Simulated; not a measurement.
## ZnS: Mg on a Zn site

Level of theory: PBE, no spin polarisation, scalar-relativistic; plane waves to 420 eV (PAW set soft_2), k-mesh 2×2×2.

The relaxed host crystal (Kohn–Sham gap 2.02 eV):

```
Zn S
1.0
     0.00000    2.72118    2.72118
     2.72118    0.00000    2.72118
     2.72118    2.72118    0.00000
Zn S
1 1
Cartesian
  0.0000 0.0000 0.0000
  1.3606 1.3606 1.3606
```

Supercell of 54 atoms, rows of the matrix [[-3,0,3],[0,-3,3],[0,0,3]] times the cell vectors; Mg on a Zn site at (0.000, 0.000, 0.000) in fractions of the cell above. Atoms are relaxed at the host's cell.

Q: How does the lattice relax around the defect, and where do the electrons go?

A: Distances from the Mg atom (Å), by shell of the perfect crystal:

| shell | perfect crystal | relaxed, charge 0 |
| --- | --- | --- |
| 4 S | 2.36 | 2.43 |
| 12 Zn | 3.85 | 3.86 |
| 12 S | 4.51 | 4.51 |

```csv
charge,gap of the cell on the mesh (eV),carriers
0,2.07,none in the bands
```

On this mesh the host's own supercell has a gap of 2.02 eV.

Formation energy of the neutral defect: -1.13 eV, taking atoms from and to the elements' standard states (no corrections for gases), so it belongs to those chemical potentials alone.

A negative value doesn't mean that the atoms enter by themselves: with the elements as reservoirs, compounds of them would form first.

Caveats: semilocal functionals make gaps too small, which shifts levels too; small supercell, so energies and levels can be off by tenths of an eV; the atoms kept the symmetry of the start, so a distorted state could lie lower.

Timing: 4 of the runs behind this (inputs of 2 to 54 atoms) took 0.85 to 62 s of wall time each, on 8 threads of Arm Neoverse V1. Among them: PBE cell relaxation (2 atoms), 1.8 s; PBE single point (54 atoms), 22 s; PBE relaxation (54 atoms), 62 s. The times give a sense of scale, and aren't a controlled comparison. The machines were shared, and the program was a development build.
